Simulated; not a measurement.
BaGaGeH: levels and charges under dearer methods

A database entry relaxed whole under r2SCAN at zero pressure (P3m1, No. 156):

```
Ba Ga Ge H
1.0
     4.32968    0.00000    0.00000
    -2.16484    3.74961    0.00000
     0.00000    0.00000    5.23767
Ba Ga Ge H
1 1 1 1
Direct
  0.00000 0.00000 0.99776
  0.66667 0.33333 0.54493
  0.33333 0.66667 0.44441
  0.66667 0.33333 0.87280
```

Its volume is 21.26 Å³ an atom, +0.7 % against the entry's 21.11, a cell as deposited in COD (2008).

Single points on this cell with plane-wave PAW DFT (r2SCAN 500 eV, hybrids 420 eV; fermi-dirac occupations of width 0.020 eV; no moments): r2SCAN on a 6×6×6 Γ-centred mesh; r2SCAN with spin-orbit coupling on a 6×6×6 Γ-centred mesh; HSE06 on a 6×6×4 Γ-centred mesh; PBE0 on a 6×6×4 Γ-centred mesh.

Q: How do gap, pressure and charges move from level to level?

A: The runs give:

```csv
level,"gap (eV), or kind",pressure (GPa),Bader charge of Ba (e),Bader charge of Ga (e),Bader charge of Ge (e),Bader charge of H (e)
r2SCAN,0.57,0.0,+1.31,+0.27,-1.00,-0.58
r2SCAN with spin-orbit coupling,0.50,0.0,+1.31,+0.27,-1.00,-0.58
HSE06,0.88,0.1,+1.29,+0.31,-1.03,-0.58
PBE0,1.42,0.0,+1.30,+0.32,-1.03,-0.58
```

Under r2SCAN the gap is 0.57 eV, over mesh and band path. HSE06 moves it by +0.31 eV and PBE0 by +0.85 eV; PBE0 keeps its exact exchange at long range, which widens the gap over HSE06's by 0.54 eV on their common mesh. Spin-orbit coupling moves the r2SCAN gap by -0.07 eV.

Caveats: the relaxation kept the start's symmetry; HSE06 is read on its mesh and at the zone's corners, PBE0 on its mesh alone; hybrid pressures are good to a few tenths of a GPa; pressure is positive in compression.

Run times: 5 timed runs behind this (inputs of 4 atoms) took 18 s to 1.7 min of wall time each (median 38 s), on 2 threads of AMD EPYC 9R45 (Zen 5). Launch command: `dft run input.yaml --threads 2 --pin off --max-ram 5632MiB --backend cpu --events-out ev --progress --plain --runs-dir out`. The hosts were shared with other jobs. The program was a development build.
